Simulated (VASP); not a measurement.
# CaSe (F-43m) in VASP: a series of runs

The runs below take CaSe through single point, relaxation of cell and atoms, relaxation of the atoms, with RPBE, BLYP+D4, PBE.

All numbers are computed with VASP 6.6.1; they aren't measurements. Logs are shortened: lines on timing, memory, paths and dates and some standing lists are left out, and cuts for length are marked.

## (1) The structure

It takes space group F-43m (No. 216, cubic). Conventional cell: a = 6.600 Å, b = 6.600 Å, c = 6.600 Å, α = 90.00°, β = 90.00°, γ = 90.00°. Se (site symmetry -43m) has 4 Ca at 2.86 Å as nearest neighbours. Ca (site symmetry -43m) has 4 Se at 2.86 Å as nearest neighbours.

The cell comes from a database or a generator and needn't be the stable form of this composition.

## (2) Single point, RPBE

run.py reads:

```python
from ase import Atoms
from ase.calculators.vasp import Vasp
from ase.dft.bandgap import bandgap

atoms = Atoms(
    ['Se', 'Ca'],
    cell=[[0.0, 3.3, 3.3], [3.3, 0.0, 3.3], [3.3, 3.3, 0.0]],
    scaled_positions=[[0.25, 0.25, 0.25], [0.0, 0.0, 0.0]],
    pbc=True,
)
calc = Vasp(
    directory='calc',
    xc='rpbe',
    pp='PBE',
    setups='gw',
    prec='Accurate',
    encut=550,
    ediff=1e-06,
    ismear=0,
    sigma=0.05,
    lreal=False,
    lasph=True,
    nelm=100,
    algo='Normal',
    isif=2,
    lwave=False,
    lcharg=False,
    kpts=[7, 7, 7],
    gamma=True,
    nbands=15,
)
atoms.calc = calc

print('energy (eV):', atoms.get_potential_energy())
print('free energy (eV):', atoms.get_potential_energy(force_consistent=True))
print('forces (eV/A):')
print(atoms.get_forces())
print('stress (eV/A^3, Voigt):', atoms.get_stress())
print('Fermi level (eV):', calc.get_fermi_level())
gap, top, bottom = bandgap(calc)
print('band gap (eV):', gap, 'from (spin, k, band)', top, 'to', bottom)
```

Potentials or basis: VASP PAW PBE potentials, release 64 (Se_GW, Ca_sv_GW).

Started as:

```console
$ python run.py
```

Output:

```text
energy (eV): -13.40779582
free energy (eV): -13.40779582
forces (eV/A):
[[-0. -0.  0.]
 [ 0.  0. -0.]]
stress (eV/A^3, Voigt): [-0.00630641 -0.00630641 -0.00630641 -0.         -0.         -0.        ]
Fermi level (eV): 0.93171859
band gap (eV): 3.3994000000000004 from (spin, k, band) (0, np.int64(13), np.int64(7)) to (0, np.int64(0), np.int64(8))
```

OUTCAR:

```text
ENCUT = 550.000000
   EDIFF = 1.00e-06
   GGA = RP
   PREC = Accurate
   ISIF = 2
   ISMEAR = 0
   NELM = 100
   LASPH = .TRUE.
   LREAL = .FALSE.

 ion  position               nearest neighbor table
   1  0.250  0.250  0.250-   2 2.86   2 2.86   2 2.86   2 2.86
   2  0.000  0.000  0.000-   1 2.86   1 2.86   1 2.86   1 2.86

  LATTYP: Found a face centered cubic cell.
 ALAT       =     6.6000000000

  Lattice vectors:

 A1 = (   0.0000000000,   3.3000000000,   3.3000000000)
 A2 = (   3.3000000000,   0.0000000000,   3.3000000000)
 A3 = (   3.3000000000,   3.3000000000,   0.0000000000)

Analysis of symmetry for initial positions (statically):
=====================================================================
 Subroutine PRICEL returns:
 Original cell was already a primitive cell.

 Routine SETGRP: Setting up the symmetry group for a
 face centered cubic supercell.

 Subroutine GETGRP returns: Found 24 space group operations
 (whereof 24 operations were pure point group operations)
 out of a pool of 48 trial point group operations.

The static configuration has the point symmetry T_d .

Analysis of symmetry for dynamics (positions and initial velocities):
=====================================================================
 Subroutine PRICEL returns:
 Original cell was already a primitive cell.

 Routine SETGRP: Setting up the symmetry group for a
 face centered cubic supercell.

 Subroutine GETGRP returns: Found 24 space group operations
 (whereof 24 operations were pure point group operations)
 out of a pool of 48 trial point group operations.

The dynamic configuration has the point symmetry T_d .

 Subroutine INISYM returns: Found 24 space group operations
 (whereof 24 operations are pure point group operations),
 and found     1 'primitive' translations

----------------------------------------------------------------------------------------

                                     Primitive cell

  volume of cell :      71.8740

  direct lattice vectors                    reciprocal lattice vectors
     0.000000000  3.300000000  3.300000000    -0.151515152  0.151515152  0.151515152
     3.300000000  0.000000000  3.300000000     0.151515152 -0.151515152  0.151515152
     3.300000000  3.300000000  0.000000000     0.151515152  0.151515152 -0.151515152

  length of vectors
     4.666904756  4.666904756  4.666904756     0.262431941  0.262431941  0.262431941

  position of ions in fractional coordinates (direct lattice)
     0.250000000  0.250000000  0.250000000
     0.000000000  0.000000000  0.000000000

  ion indices of the primitive-cell ions
   primitive index   ion index
                 1           1
                 2           2

----------------------------------------------------------------------------------------

 KPOINTS: KPOINTS created by Atomic Simulation Env

Automatic generation of k-mesh.
 Grid dimensions read from file:
 generate k-points for:    7    7    7

 Generating k-lattice:

  Cartesian coordinates                     Fractional coordinates (reciprocal lattice)
    -0.021645022  0.021645022  0.021645022     0.142857143  0.000000000  0.000000000
     0.021645022 -0.021645022  0.021645022     0.000000000  0.142857143  0.000000000
     0.021645022  0.021645022 -0.021645022     0.000000000  0.000000000  0.142857143

  Length of vectors
     0.037490277  0.037490277  0.037490277

  Shift w.r.t. Gamma in fractional coordinates (k-lattice)
[... 33 lines left out ...]
   dimension x,y,z NGXF=    72 NGYF=   72 NGZF=   72
   ions per type =               1   1
   NGX,Y,Z   is equivalent  to a cutoff of  12.82, 12.82, 12.82 a.u.
   NGXF,Y,Z  is equivalent  to a cutoff of  25.65, 25.65, 25.65 a.u.
 SYSTEM =  unknown system
   PREC   = accura    normal or accurate (medium, high low for compatibility)
   ISTART =      0    job   : 0-new  1-cont  2-samecut
   ICHARG =      2    charge: 1-file 2-atom 10-const
   ISPIN  =      1    spin polarized calculation?
   LNONCOLLINEAR =      F non collinear calculations
   LSORBIT =      F    spin-orbit coupling
   LASPH  =      T    aspherical Exc in radial PAW
   ENCUT  =  550.0 eV  40.42 Ry    6.36 a.u.   8.92  8.92  8.92*2*pi/ulx,y,z
   NELM   =    100;   NELMIN=  2; NELMDL= -5     # of ELM steps
   EDIFF  = 0.1E-05   stopping-criterion for ELM
   LREAL  =      F    real-space projection
   EDIFFG = 0.1E-04   stopping-criterion for IOM
   NSW    =      0    number of steps for IOM
   IBRION =     -1    ionic relax: 0-MD 1-quasi-New 2-CG
   NFREE  =      0    steps in history (QN), initial steepest desc. (CG)
   ISIF   =      2    stress and relaxation
   ISYM   =      2    0-nonsym 1-usesym 2-fastsym
   POTIM  = 0.5000    time-step for ionic-motion
   TEBEG  =    0.0;   TEEND  =   0.0 temperature during run
   PSTRESS=    0.0 pullay stress
   NELECT =      16.0000    total number of electrons
   NUPDOWN=      -1.0000    fix difference up-down
   EMIN   =  10.00;   EMAX   =-10.00  energy-range for DOS
   EFERMI =   0.00;   METHOD = LEGACY
   ISMEAR =     0;   SIGMA  =   0.05  broadening in eV -4-tet -1-fermi 0-gaus
   EFERMI_NEDOS =   21; number of points for ismear=-14 and -15
   IALGO  =     38    algorithm
   IMIX   =      4    mixing-type and parameters
     AMIX     =   0.40;   BMIX     =  1.00
     AMIX_MAG =   1.60;   BMIX_MAG =  1.00
  volume/ion in A,a.u.               =      35.94       242.51
  Fermi-wavevector in a.u.,A,eV,Ry     =   0.992181  1.874950 13.393889  0.984423
  Thomas-Fermi vector in A             =   2.123975
   LORBIT       =      0    0 simple, 1 ext, 2 COOP (PROOUT), +10 PAW based schemes
   GGA     = RP    functional components
   LHFCALC =     F    Hartree Fock is set to
   AEXX    =    0.0000 exact exchange contribution
   IVDW    =     0    specifies the selected vdW correction
   LEPSILON=     F    determine dielectric tensor
   LRPA    =     F    only Hartree local field effects (RPA)
 non-spin polarized calculation
 Gauss-broadening in eV      SIGMA  =   0.05
  energy-cutoff  :      550.00
  volume of cell :       71.87
 maximum number of plane-waves:      2126
   NGX = 17   NGY = 17   NGZ = 17

 number of electron      15.9999999 magnetization

 Free energy of the ion-electron system (eV)
  ---------------------------------------------------
  ext. energy  EPLUGINS =         0.00000000
  ---------------------------------------------------
  free energy    TOTEN  =       -13.40779582 eV

  energy without entropy =      -13.40779582  energy(sigma->0) =      -13.40779582

 E-fermi :   0.9317     XC(G=0):  -7.2761

 val. band max:        0.6378380419   @ k =  -0.2857   0.2857   0.0000
 cond. band min:       4.0371913148   @ k =   0.0000   0.0000   0.0000
 fundamental gap:      3.3993532729
 Fermi energy:         0.9317185949

 k-point     1 :       0.0000    0.0000    0.0000
  band No.  band energies     occupation
      1     -38.6390      2.00000
      2     -19.5941      2.00000
      3     -19.5941      2.00000
      4     -19.5941      2.00000
      5      -9.6255      2.00000
      6       0.5518      2.00000
      7       0.5518      2.00000
      8       0.5518      2.00000
      9       4.0372      0.00000
     10       6.0449      0.00000
     11       6.0449      0.00000
     12       7.9806      0.00000
     13       7.9806      0.00000
     14       7.9806      0.00000
[... 329 lines left out ...]
      2     -19.6303      2.00000
      3     -19.6112      2.00000
      4     -19.6045      2.00000
      5      -9.3149      2.00000
      6      -0.1165      2.00000
      7       0.0476      2.00000
      8       0.5729      2.00000
      9       4.6422      0.00000
     10       5.7066      0.00000
     11       6.4042      0.00000
     12       6.9948      0.00000
     13       7.3779      0.00000
     14       8.9801      0.00000
     15       9.4401      0.00000

------------------------ aborting loop because EDIFF is reached ----------------------------------------

  FORCE on cell =-STRESS in cart. coord.  units (eV):
  Direction    XX          YY          ZZ          XY          YZ          ZX
  --------------------------------------------------------------------------------------
  -------------------------------------------------------------------------------------
  Total        0.4532669      0.4532669      0.4532669      0.0000000      0.0000000      0.0000000
  in kB       10.1039879     10.1039879     10.1039879      0.0000000      0.0000000      0.0000000
  external PRESSURE =      10.1039879 kB  Pullay stress =       0.0000000 kB

 VOLUME and BASIS-vectors are now :
 -----------------------------------------------------------------------------
  energy-cutoff  :      550.00
  volume of cell :       71.87
      direct lattice vectors                 reciprocal lattice vectors
     0.000000000  3.300000000  3.300000000    -0.151515152  0.151515152  0.151515152
     3.300000000  0.000000000  3.300000000     0.151515152 -0.151515152  0.151515152
     3.300000000  3.300000000  0.000000000     0.151515152  0.151515152 -0.151515152

 POSITION                                       TOTAL-FORCE (eV/Angst)
 -----------------------------------------------------------------------------------
      1.65000      1.65000      1.65000        -0.000000     -0.000000      0.000000
      0.00000      0.00000      0.00000         0.000000      0.000000     -0.000000
 -----------------------------------------------------------------------------------
    total drift:                                0.000000      0.000000      0.000000

  FREE ENERGIE OF THE ION-ELECTRON SYSTEM (eV)
  ---------------------------------------------------
  free  energy   TOTEN  =       -13.4077958225 eV

  energy  without entropy=      -13.4077958225  energy(sigma->0) =      -13.40779582
```

INCAR:

```text
ENCUT = 550.000000
SIGMA = 0.050000
EDIFF = 1.00e-06
ALGO = Normal
GGA = RP
PREC = Accurate
ISIF = 2
ISMEAR = 0
NBANDS = 15
NELM = 100
LASPH = .TRUE.
LCHARG = .FALSE.
LWAVE = .FALSE.
LREAL = .FALSE.
```

Wall time 13 s (1 thread of Intel Xeon 6975P-C (Granite Rapids), shared host); peak memory 0.21 GiB.

Results:

```yaml
Free_energy: -13.4078 eV
Pressure: 1.0 GPa
Band_gap_on_the_k_mesh: 3.40 eV, indirect (least direct gap 3.49 eV)
```

Caveat: the PAW data sets were made with another functional, which shifts forces and pressure a little; an odd mesh through Γ misses points on the zone boundary, where band edges often lie.

## (3) Relaxation of cell and atoms, BLYP+D4

run.py reads:

```python
from ase.calculators.vasp import Vasp
from ase.filters import FrechetCellFilter
from ase.io import read
from ase.optimize import FIRE

atoms = read('POSCAR')
calc = Vasp(
    directory='calc',
    xc='blyp',
    pp='PBE',
    setups='recommended',
    prec='Accurate',
    encut=600,
    ediff=1e-06,
    ismear=0,
    sigma=0.05,
    lreal=False,
    lasph=True,
    nelm=60,
    algo='Normal',
    isif=2,
    lwave=False,
    lcharg=False,
    ivdw=13,
    vdw_s6=1.0,
    vdw_s8=2.34076671,
    vdw_a1=0.44488865,
    vdw_a2=4.0933009,
    kpts=[7, 7, 7],
    gamma=True,
)
atoms.calc = calc
opt = FIRE(FrechetCellFilter(atoms), trajectory='relax.traj')
converged = opt.run(fmax=0.01, steps=40)
print('converged:', converged)

print('energy (eV):', atoms.get_potential_energy())
print('free energy (eV):', atoms.get_potential_energy(force_consistent=True))
print('forces (eV/A):')
print(atoms.get_forces())
print('stress (eV/A^3, Voigt):', atoms.get_stress())
print('Fermi level (eV):', calc.get_fermi_level())
print('cell (A, degrees):', atoms.cell.cellpar())
print('volume (A^3):', atoms.get_volume())
print('scaled positions:')
print(atoms.get_scaled_positions())
```

POSCAR reads:

```
CaSe
1.0
    0.0000000000      3.3000000000      3.3000000000
    3.3000000000      0.0000000000      3.3000000000
    3.3000000000      3.3000000000      0.0000000000
Se Ca
1 1
Direct
    0.2500000000      0.2500000000      0.2500000000
    0.0000000000      0.0000000000      0.0000000000
```

Potentials or basis: VASP PAW PBE potentials, release 64 (Se, Ca_sv).

Started as:

```console
$ python run.py
```

Wall time 5.3 min (1 thread of Intel Xeon 6975P-C (Granite Rapids), shared host); peak memory 0.24 GiB.

The run converged. Its results:

| Property | Result |
| --- | --- |
| Free energy | -9.0458 eV |
| Relaxed volume | 34.68 Å³/atom |
| Relaxed cell | a = 4.612 Å, b = 4.612 Å, c = 4.612 Å, α = 60.00°, β = 60.00°, γ = 60.00° |
| Space group after relaxing (to 0.05 Å) | F-43m (No. 216) |
| Energy gained by relaxing | 4.3 meV/atom |
| Ionic steps | 14 |
| Pressure after relaxing | 0.0 GPa |
| Band gap on the k mesh | 3.37 eV, indirect (least direct gap 3.48 eV) |
| Dispersion energy per atom | -0.426 eV |

The path:
```csv
step,energy change (eV),largest force (eV/Å),pressure (GPa),volume (Å³)
1,0.0000,0.0000,-1.12,71.87
2,-0.0018,0.0000,-1.01,71.60
3,-0.0046,0.0000,-0.78,71.09
4,-0.0073,0.0000,-0.47,70.40
5,-0.0086,0.0000,-0.09,69.61
6,-0.0080,0.0000,0.32,68.81
7,-0.0081,0.0000,0.31,68.83
8,-0.0081,0.0000,0.29,68.86
9,-0.0082,0.0000,0.26,68.91
10,-0.0083,0.0000,0.23,68.98
11,-0.0084,0.0000,0.19,69.05
12,-0.0085,0.0000,0.14,69.14
13,-0.0086,0.0000,0.09,69.24
14,-0.0087,0.0000,0.04,69.35
```

Final structure:
```
Se Ca
1.0
     0.00000    3.26092    3.26092
     3.26092    0.00000    3.26092
     3.26092    3.26092    0.00000
Se Ca
1 1
Direct
  0.25000 0.25000 0.25000
  0.00000 0.00000 0.00000
```

Levels at points of the mesh, in eV from the valence-band top:
```
           k point  band 5  band 6  band 7  band 8  band 9  band 10  band 11  band 12
(0.00, 0.00, 0.00)  -10.37   -0.11   -0.11   -0.11    3.37     5.29     5.29     7.36
```

Caveat: the PAW data sets were made with another functional, which shifts forces and pressure a little; an odd mesh through Γ misses points on the zone boundary, where band edges often lie. BLYP gaps usually lie below the measured ones, often by a third to a half.

(Part 1 of 2 ends here.)
